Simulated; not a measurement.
Point defect: Cu on a Mo site in Te2Mo

Theory: DFT PBE+D3(BJ), scalar-relativistic, plane waves, PAW. Run with 420 eV cutoff, 3×3×2 k-mesh, shifted by half a step, Gaussian smearing of 0.01 eV, collinear spin.

Host crystal, relaxed:

```
Te Mo
1.0
     3.49697    0.00000    0.00000
    -1.74849    3.02847    0.00000
     0.00000    0.00000   13.70217
Te Mo
4 2
Direct
  0.33333 0.66667 0.11737
  0.66667 0.33333 0.61742
  0.66667 0.33333 0.88263
  0.33333 0.66667 0.38258
  0.33333 0.66667 0.75002
  0.66667 0.33333 0.24998
```

Supercell of 24 atoms, rows in host cell vectors: 2 2 0; 0 -2 0; 0 0 -1. Atoms relax at the host's cell from a start displaced at random by 0.05 Å near the defect, so other minima may exist. The cell is small, so energies carry finite-size errors of tenths of an eV. The host's Kohn–Sham gap is 0.60 eV. Atoms are taken from and returned to the elements' standard states. Charged cells are corrected for image charges with the computed static dielectric tensor (mean 19.4) and aligned with the host's potential at far atoms (alignment terms reach 0.25 eV; the program doubts the alignment in some charges, where it is up to 0.20 eV). No band-filling term is added, and the Fermi level counts from the host's valence band top.

Spin-orbit coupling is left out, which matters for the bands and energies of heavy elements. Starting moments were lost in some runs.

Defect: Cu on a Mo site at (0.333, 0.667, 0.750) of the host cell.

Question: What is the formation energy of the neutral defect?

Answer: 2.79 eV.

Question: Does the neutral defect carry a moment, and how do its surroundings relax?

Answer: It changes the cell's moment by 0.56 μB (a fraction, from partly filled bands). The nearest neighbours before are 6 Te at 2.72 Å; after relaxation the atoms near the site are 2 Te at 2.72 Å, 2 Te at 2.77 Å, 2 Te at 2.78 Å, 2 Mo at 3.04 Å; the largest move is 0.45 Å.

Question: Charges +1, 0, -1 were computed. Which is stable where in the gap?

Answer: Among the charges computed the stable one is +1 at the valence band top, changing to 0 at 0.09 eV, changing to -1 at 0.41 eV. In charge +1, 0, -1 the cell has partly filled bands: a level of the defect may be part filled, the carrier may sit in the host's bands, or levels may cross between the k points, so transitions that involve it are doubtful. Levels between neighbouring charges: (+1/0) 0.09 eV, (0/-1) 0.41 eV.

Wall-clock times with 24 atoms in the input, where recorded: PBE+D3(BJ) single point, 3.8 s; PBE+D3(BJ) relaxation (2 runs), 5.6 to 11 min each. They ran on 4 threads of Intel Xeon 6975P-C (Granite Rapids). Launch command: `dft run input.yaml --threads 4 --pin off --max-ram 10240MiB --backend cpu --events-out ev --progress --plain --runs-dir out`. Each time covers all that its run computed. The machines were shared, so the times are rough. The program was a development build.
